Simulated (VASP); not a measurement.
**CeSbRh: single point with PBE**

CeSbRh:

```xyz
6
Lattice="5.4385 -2.2093 0.0000 5.4385 2.2093 0.0000 -4.6063 0.0000 5.5789" Properties=species:S:1:pos:R:3 pbc="T T T"
Ce    4.6293   -0.0287    1.8536
Ce    1.6765   -0.0385    3.7454
Sb    4.8729   -0.0357    5.0677
Sb    1.4234    0.0597    0.4202
Rh   -1.3874   -0.0144    3.9260
Rh    7.6525    0.0313    1.6772
```

The cell comes from a database or a generator and needn't be the stable form of this composition.

The cell isn't the ideal one: atoms moved at random, drawn with an rms of 0.05 Å.

```json
{
  "Program": "VASP 6.6.1",
  "Task": "single point",
  "Functional": "PBE",
  "Potentials or basis": "VASP PAW PBE potentials, release 64 (Ce, Sb, Rh_pv)",
  "Cutoff": "520 eV",
  "k mesh": "7 × 7 × 5",
  "Occupations": "fermi-dirac, width 0.05 eV",
  "Spin": "collinear spin, ferromagnetic start",
  "Starting moments": "[1.0, 1.0, 0.0, 0.0, 0.6, 0.6] μB"
}
```

```
Pressure                                              : 1.3 GPa
Largest force                                         : 0.690 eV/Å
Band gap on the k mesh                                : none (metal or under the smearing width)
Net moment                                            : 0.18 μB per cell
Site moments                                          : Ce +0.13, +0.06; Sb -0.00; Rh -0.01 μB
Valence electrons inside the program's atomic spheres : Ce 9.62, 9.63; Sb 2.50, 2.49; Rh 13.86, 13.83
```

Forces on the atoms (eV/Å):
```
Ce  -0.184  0.077 -0.080
Ce   0.076  0.213 -0.396
Sb  -0.119  0.224  0.394
Sb   0.231 -0.509  0.404
Rh  -0.101 -0.162 -0.552
Rh   0.098  0.157  0.230
```

Stress tensor (GPa, compression positive):
```
 1.06  0.15 -0.36
 0.15  2.08  0.10
-0.36  0.10  0.74
```

Levels at points of the mesh, in eV from the Fermi level:
Spin up:
| k point | band 30 | band 31 | band 32 | band 33 | band 34 | band 35 |
| --- | --- | --- | --- | --- | --- | --- |
| (0.00, 0.00, 0.00) | -0.70 | -0.50 | -0.06 | 0.04 | 0.23 | 0.28 |
Spin down:
```csv
k point,band 28,band 29,band 30,band 31,band 32,band 33,band 34,band 35,band 36,band 37
"(0.00, 0.00, 0.00)",-1.27,-1.18,-0.70,-0.49,0.00,0.08,0.28,0.35,0.38,0.40
```

Run time: 100 min on 1 thread of Intel(R) Xeon(R) 6975P-C (Granite Rapids) (shared host), peak memory 1.3 GiB.

Caveat: the magnetic or orbital state may not be the lowest; spin-orbit coupling is left out, which moves the levels of the heavy elements; without U or exact exchange the f levels are misplaced, which can close gaps and shift moments and volumes. The state reached can hang on the start; a lower one may exist.
